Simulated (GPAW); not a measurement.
Crystal: Pd.

```
Pd
1.0
     2.78367    0.00000    0.00000
    -1.39183    2.41072    0.00000
     0.00000    0.00000    4.62889
Pd
2
Direct
  0.33333 0.66667 0.25000
  0.66667 0.33333 0.75000
```

This isn't the form of Pd at room conditions, which is fcc.

| Item | Value |
| --- | --- |
| Program | GPAW 26.7.0 |
| Task | relaxation of cell and atoms |
| Functional | PBEsol |
| Dispersion | D3 |
| Potentials or basis | PAW data sets generated in the run's folder for this functional |
| Cutoff | 600 eV |
| Basis | pw |
| k mesh | 8 × 8 × 4 |
| Occupations | fermi-dirac, width 0.05 eV |
| Spin | no spin polarisation |

At the start: pressure -15.2 GPa; volume 15.53 Å³/atom.

**Question.** How do energy, volume and symmetry change on relaxing?

**Answer.** Over 5 steps the energy falls by 69.4 meV/atom and the volume is 14.23 Å³/atom (-8.4 %); space group P6_3/mmc (No. 194, to 0.05 Å).

The path:
```tsv
step	energy change (eV)	largest force (eV/Å)	pressure (GPa)	volume (Å³)
1	0.0000	0.0000	-15.16	31.06
2	-0.0790	0.0000	-10.62	30.10
3	-0.1368	0.0000	2.37	28.16
4	-0.1387	0.0000	-0.24	28.49
5	-0.1387	0.0000	-0.01	28.46
```

Final structure:
```
Pd
1.0
     2.70175    0.00000    0.00000
    -1.35087    2.33978    0.00000
     0.00000    0.00000    4.50136
Pd
2
Cartesian
  0.0000 1.5599 1.1253
  1.3509 0.7799 3.3760
```

Caveat: the real-space grid changes only in steps as the cell moves; pairwise dispersion overbinds metals, which lowers pressure and volume.

Cost: the PBEsol+D3 cell relaxation behind this (2 atoms in its input) took 81 s on one thread of Arm Neoverse V1. The host was shared, so the time is rough.
